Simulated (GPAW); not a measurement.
Here is a GPAW 26.7.0 calculation.

run.py

```python
from ase.dft.bandgap import bandgap
from ase.io import read, write
from ase.units import GPa
from gpaw import GPAW, PW

atoms = read('POSCAR')

calc = GPAW(mode=PW(600),
            xc='revPBE',
            kpts={'size': (8, 8, 8), 'gamma': True},
            occupations={'name': 'fermi-dirac', 'width': 0.05},
            nbands=18,
            convergence={'density': 1e-05, 'energy': 1e-05},
            maxiter=150,
            txt='gpaw.txt')
atoms.calc = calc
energy = atoms.get_potential_energy()
forces = atoms.get_forces()
stress = atoms.get_stress()
calc.write('gs.gpw')
write('result.traj', atoms)
print(f'Energy: {energy:.6f} eV')
print('Forces (eV/A):')
print(forces.round(4))
print('Stress (GPa):', (stress / GPa).round(3))
print('Fermi level:', round(calc.get_fermi_level(), 4), 'eV')
print(f'Gap: {bandgap(calc)[0]:.4f} eV, direct: {bandgap(calc, direct=True)[0]:.4f} eV')

path = atoms.cell.bandpath('GXWKGLUWLK,UX', npoints=80, eps=1e-4)
bs_calc = calc.fixed_density(kpts=path, symmetry='off', nbands=30,
                             convergence={'bands': 'CBM+6.0', 'eigenstates': 1e-6}, txt='bands.txt')
bs = bs_calc.band_structure()
bs.write('bs.json')
print(f'Gap on the path: {bandgap(bs_calc)[0]:.4f} eV')
```

File POSCAR:

```
HgS
1.0
    0.0000000000      2.9258500000      2.9258500000
    2.9258500000      0.0000000000      2.9258500000
    2.9258500000      2.9258500000      0.0000000000
Hg S
1 1
Direct
    0.0000000000      0.0000000000      0.0000000000
    0.7500000000      0.7500000000      0.7500000000
```

Potentials or basis: the program's PAW data sets (release 1.2.1) made for this functional, pw.

The run is started by

```console
$ OMP_NUM_THREADS=1 python run.py
```

(1) Predict the pressure.

(2) What does it give for the band gap along the path?

## Answers

(1) 6.5 GPa.

(2) none (metal or under the smearing width).

Caveat: spin-orbit coupling is left out, which moves the levels of the heavy elements.

Timing: the revPBE band structure behind this (2 atoms in its input) needed 53 s (wall time) on one thread of Arm Neoverse V1. The host was shared, so the time is rough.
